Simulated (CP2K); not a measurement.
TiRh, 2 atoms in the cell. Symmetry: Pm-3m, No. 221, cubic system. Conventional cell: a = 3.115 Å, b = 3.115 Å, c = 3.115 Å, α = 90.00°, β = 90.00°, γ = 90.00°. Around Rh (site symmetry m-3m) lie 8 Ti at 2.70 Å. Ti (site symmetry m-3m) is surrounded by 8 Rh at 2.70 Å. The cell comes from a database or a generator and needn't be the stable form of this composition.

| Property | Result |
| --- | --- |
| Program | CP2K 2026.2 |
| Task | band structure |
| Functional | r2SCAN |
| Potentials or basis | POTENTIAL_UZH Rh GTH-SCAN-q17, Ti GTH-SCAN-q12; TZVP-MOLOPT-SCAN-GTH basis |
| Density cutoff | 9184 eV |
| k mesh | 9 × 9 × 9 |
| Occupations | fermi-dirac, width 0.05 eV |
| Spin | no spin polarisation |
| SCF solver | diagonalisation with k points |
| Quickstep method | GPW |
| EPS_DEFAULT | 1.0E-9 |
| EPS_SCF | 1.0E-6 |
| MAX_SCF | 100 |
| SCF_GUESS | ATOMIC |
| k points reduced by the point group | yes |
| Mesh centred on Gamma | yes |
| CHOLESKY | OFF |
| EPS_EIGVAL | 1.0E-7 |
| MIXING METHOD | BROYDEN_MIXING |
| MIXING ALPHA | 0.4 |
| NBUFFER | 8 |
| NGRIDS | 5 |
| Basis sets | Rh TZVP-MOLOPT-SCAN-GTH-q17, Ti TZVP-MOLOPT-SCAN-GTH-q12 |
| Potentials | Rh GTH-SCAN-q17 of POTENTIAL_UZH, Ti GTH-SCAN-q12 of POTENTIAL_UZH |
| ADDED_MOS | [16] |
| Points a segment of the path (NPOINTS) | 8 |
| Bands added on the path | 4 |
| REL_CUTOFF (Ry) | 60 Ry |
| MIXING BETA (1/bohr) | 1.5 1/bohr |
| CUTOFF of the grids | 675 Ry |

Potentials or basis: POTENTIAL_UZH Rh GTH-SCAN-q17, Ti GTH-SCAN-q12; TZVP-MOLOPT-SCAN-GTH basis.

Launch:

```sh
$ OMP_NUM_THREADS=1 cp2k.psmp -i tirh_bands.inp -o tirh_bands.out
```

Hardware: 1 thread of AMD EPYC 9R45 96-Core Processor (Zen 5), with other jobs on the host.

Estimate the wall time of this run.

It took 2.5 min on 1 thread of AMD EPYC 9R45 96-Core Processor (Zen 5), with other jobs on the host, peak memory 0.47 GiB. Counts: scf iterations 14, k points 35, basis 70, bands 31, force evaluations 1.
